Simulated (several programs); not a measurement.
## PNF2 (Cmc2_1) from semi-empirical methods to plane-wave DFT

PNF2 (started from an entry of an open crystallographic database), relaxed with r2SCAN+rVV10 in the unnamed code, was computed with several methods. The symmetry is Cmc2_1 (No. 36, orthorhombic); conventional cell a = 8.373 Å, b = 5.143 Å, c = 4.907 Å, 13.20 Å³ an atom. P has 2 F at 1.54 Å and 2 N at 1.55 Å; N has 2 P at 1.55 Å; F has 1 P at 1.54 Å. Calculated for a static, non-magnetic cell.

```yaml
crystal:
  lattice:
    - [4.18646, -2.57137, 0.00000]
    - [4.18646, 2.57137, 0.00000]
    - [0.00000, 0.00000, 4.90656]
  atoms:
    - { symbol: P, position: [0.85603, 0.14397, 0.00332] }
    - { symbol: P, position: [0.14397, 0.85603, 0.50332] }
    - { symbol: N, position: [0.09988, 0.90012, 0.18982] }
    - { symbol: N, position: [0.90012, 0.09988, 0.68982] }
    - { symbol: F, position: [0.81201, 0.46783, 0.07293] }
    - { symbol: F, position: [0.18799, 0.53217, 0.57293] }
    - { symbol: F, position: [0.53217, 0.18799, 0.07293] }
    - { symbol: F, position: [0.46783, 0.81201, 0.57293] }
```

Gaps and times are for a single point on this cell; volume and bulk modulus come from each method's own relaxation or energy curve at fixed shape, which is too stiff where a cell has free coordinates or axes. Times are rough, from shared hosts (AMD EPYC 7R13 Processor; Arm Neoverse V1; NVIDIA H100 80GB HBM3), and each method has its own mesh and cell size. A double dagger marks a value from a curve with shape and coordinates held. The energy curve of PM7 (MOPAC) is jagged, so its SCF state, and with it the gap, is in doubt. PM6 (MOPAC), PM7 (MOPAC), GFN1-xTB (tblite), GFN2-xTB (tblite) treat a cluster of cells at its zone centre, which samples few k points: where these miss a band edge, the gap comes out too large for that reason alone. Gaps from k meshes are read at a limited set of points (mesh, symmetry points, PBE's band edges), so each method's own least gap may be somewhat smaller. xTB and the PM methods were fitted mostly to molecules, and can miss a solid's gap by electronvolts. Minimal bases can be far off for gaps. Times of the plane-wave rungs are withheld (a dash), since they come from other jobs, hosts and meshes; the meshes of hybrids and Hartree-Fock don't converge their gaps to the digits shown. Curves at held shape can't give the bulk modulus of a layered or molecular crystal, so none is listed. GLLB-SC's gap includes the derivative discontinuity. d marks a direct gap, i an indirect one (no mark: not told apart), a dash a value that wasn't computed or didn't pass its checks.

```
                          method              kind  gap (eV)  own volume (Å³/atom)  bulk modulus (GPa)  atoms computed  processor time
                      PBE-D3(BJ)         semilocal         –                 14.38                   –               8               –
                    r2SCAN+rVV10         semilocal         –                 13.20                   –               8               –
               GFN1-xTB (tblite)     tight binding      6.61                14.19‡                   –         cluster               –
light PBE (260 eV, its own mesh)  light plane-wave    5.89 i                     –                   –               8           2.1 s
                     PM6 (MOPAC)    semi-empirical     12.01                     –                   –         cluster               –
               GFN2-xTB (tblite)     tight binding      6.72                13.98‡                   –         cluster               –
                     PM7 (MOPAC)    semi-empirical      9.05                     –                   –         cluster               –
                  PBE/SZV (CP2K)       small basis    5.57 i                     –                   –               8               –
                             PBE         semilocal    5.97 d                     –                   –               8               –
                 PBE/DZVP (CP2K)       small basis    6.14 i                13.79‡                   –               8               –
                            PBE0            hybrid    8.43 d                     –                   –               8               –
                           HSE06            hybrid    7.66 d                     –                   –               8               –
                          r2SCAN         semilocal    6.62 d                     –                   –               8               –
                  GLLB-SC (GPAW)   model potential      9.57                     –                   –               8               –
```

Against HSE06 (7.66 eV) the nearest gap at the points sampled is that of PBE0 (+0.77 eV) and the farthest that of PM6 (MOPAC) (+4.35 eV). HSE06 is only a yardstick of convenience: for gaps this wide it usually falls short of measured ones, so a larger value can be the better one.
